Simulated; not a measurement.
All numbers below come from DFT PBE, scalar-relativistic, plane waves, PAW. All cells share a 420 eV cutoff and Γ-centred k meshes spaced at most 0.3 Å⁻¹ (0.19 for metals, 2π included).

Temperature and zero-point effects are left out. Larger cells and other orderings weren't all tried, so the list isn't exhaustive. The k mesh leaves about 4 meV/atom of noise in metals. Spin–orbit coupling is left out. No run is spin-polarised.

**Question.** Order these relaxed structures of Sn₂Ir by energy, lowest first, with the energy over the lowest of them.
A.

Space group I4_1/amd:1 (No. 141). a = 5.068 Å, b = 5.068 Å, c = 13.392 Å, α = 90.00°, β = 90.00°, γ = 90.00°
```csv
atom,site,symmetry,x,y,z
Sn,8e,2mm.,0.0000,0.0000,0.2047
Ir,4a,-4m2,0.0000,0.0000,0.0000
```

B.

Space group Fm-3m (No. 225). a = 6.436 Å, b = 6.436 Å, c = 6.436 Å, α = 90.00°, β = 90.00°, γ = 90.00°
```tsv
atom	site	symmetry	x	y	z
Sn	8c	-43m	0.2500	0.7500	0.7500
Ir	4a	m-3m	0.0000	0.0000	0.0000
```

C.

Space group Pn-3m:1 (No. 224). a = 5.787 Å, b = 5.787 Å, c = 5.787 Å, α = 90.00°, β = 90.00°, γ = 90.00°
| atom | site | symmetry | x | y | z |
| --- | --- | --- | --- | --- | --- |
| Sn | 4b | .-3m | 0.2500 | 0.2500 | 0.2500 |
| Ir | 2a | -43m | 0.0000 | 0.0000 | 0.0000 |

D.

Space group P6/mmm (No. 191). a = 4.990 Å, b = 4.990 Å, c = 2.964 Å, α = 90.00°, β = 90.00°, γ = 120.00°
| atom | site | symmetry | x | y | z |
| --- | --- | --- | --- | --- | --- |
| Sn | 2d | -6m2 | 0.3333 | 0.6667 | 0.5000 |
| Ir | 1a | 6/mmm | 0.0000 | 0.0000 | 0.0000 |

**Answer.** B (0 meV/atom), A (227 meV/atom), C (648 meV/atom), D (912 meV/atom).

Run times: 7 of the runs behind this (PBE cell relaxation) took 8.3 s to 2.8 min of wall time each (median 40 s), on 1 to 4 threads of various Arm Neoverse and Intel Xeon processors. Launch command of the longest: `dft run input.yaml --threads 1 --pin off --max-ram 2560MiB --backend cpu --events-out ev --progress --plain --runs-dir out`. The hosts were shared, and the program was a development build.
